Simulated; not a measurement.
Simulated. Plane-wave DFT: an element X is put into a periodic supercell of the crystal below and the atoms relax. X is one of the candidates, and is told by the neutral defect's formation energy over the elements (uncorrected), its moments where the run had spin, and its relaxed neighbours, eight at most.

```
cell
1.0
     0.0000    2.6781    2.6781
     2.6781    0.0000    2.6781
     2.6781    2.6781    0.0000
Zn S
1 1
Direct
  0.0000 0.0000 0.0000
  0.2500 0.2500 0.2500
```

- host atoms in supercell: 32
- functional: PBEsol
- wave cutoff: 420 eV
- k mesh: 2, 2, 2
- k shift: 0.5, 0.5, 0.5 mesh steps
- gaussian smearing: 0.02 eV
- start displacement: 0 angstrom
- electrons started on: no chosen atoms
- candidate elements: Na, Ca, Cu, Se, Y, In
- found formation energy: 0.374 eV
- found largest move from host sites: 0.088 angstrom

```json
{"supercell vector": "A", "supercell times a (host cell vectors)": "1", "supercell times b (host cell vectors)": "1", "supercell times c (host cell vectors)": "-3"}
{"supercell vector": "B", "supercell times a (host cell vectors)": "1", "supercell times b (host cell vectors)": "1", "supercell times c (host cell vectors)": "1"}
{"supercell vector": "C", "supercell times a (host cell vectors)": "1", "supercell times b (host cell vectors)": "-3", "supercell times c (host cell vectors)": "1"}
```

```csv
change element,change kind,change place a (host cell vectors),change place b (host cell vectors),change place c (host cell vectors)
X,on S,0.25,0.25,0.25
```

```json
{"found neighbour element": "Zn", "found neighbour distance (angstrom)": "2.407"}
{"found neighbour element": "Zn", "found neighbour distance (angstrom)": "2.407"}
{"found neighbour element": "Zn", "found neighbour distance (angstrom)": "2.407"}
{"found neighbour element": "Zn", "found neighbour distance (angstrom)": "2.407"}
```

**Question.** Which element is X?

**Answer.** Se.

Caveats: the atoms kept the symmetry of the start, so a distorted state could lie lower; the supercell is small.

Time and hardware: 4 timed runs behind this (inputs of 2 to 32 atoms) took 0.84 to 29 s of wall time each, on 8 threads of Arm Neoverse V1. Among them: PBEsol cell relaxation (2 atoms), 1.6 s; PBEsol single point (32 atoms), 5.2 s; PBEsol relaxation (32 atoms), 29 s. Launch command: `dft run input.yaml --threads 8 --pin off --max-ram 16384MiB --backend cpu --events-out ev --progress --plain --runs-dir out`. The times give a sense of scale, and aren't a controlled comparison. The machines were shared with other jobs. The program was a development build.
